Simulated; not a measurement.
NbTe2: the effect of functional

NbTe2:

```
Te Nb
1.0
     3.69549    0.00000    0.00000
    -1.84775    3.20039    0.00000
     0.00000    0.00000    7.10029
Te Nb
2 1
Cartesian
  0.0000 2.1336 1.8061
  1.8477 1.0668 5.2942
  0.0000 0.0000 0.0000
```

Measurements of this composition are mostly on another form, of space group No. 12.

The cell isn't the ideal one: volume scaled by 0.98.

Alike in all runs:

```yaml
Program: an electronic-structure code
Task: single point
Potentials_or_basis: all-electron LAPW, scalar-relativistic
Cutoff: 221 eV (chosen from the basis error)
Basis_error_allowed: 0.002 eV/atom
k_mesh: 8 × 8 × 4
Occupations: fermi-dirac, width 0.05 eV
Spin: no spin polarisation
```

```csv
functional,pressure (GPa),largest force (eV/Å)
LDA,-3.7,0.08
PBEsol,?,?
r2SCAN,1.0,0.16
```

Q: What does the run with functional PBEsol give?

A: Pressure -2.1 GPa; largest force 0.10 eV/Å.

Caveats: this functional lacks dispersion, which binds the layers, so the pressure and a relaxed spacing across them are unreliable (some runs).

Wall-clock times with 3 atoms in the input: LDA single point, 16 s; PBEsol single point, 17 s; r2SCAN single point, 21 s. They ran on 2 threads of Intel Xeon at 2.7 GHz. Each time covers all that its run computed. The hosts were shared, and the program was a development build.
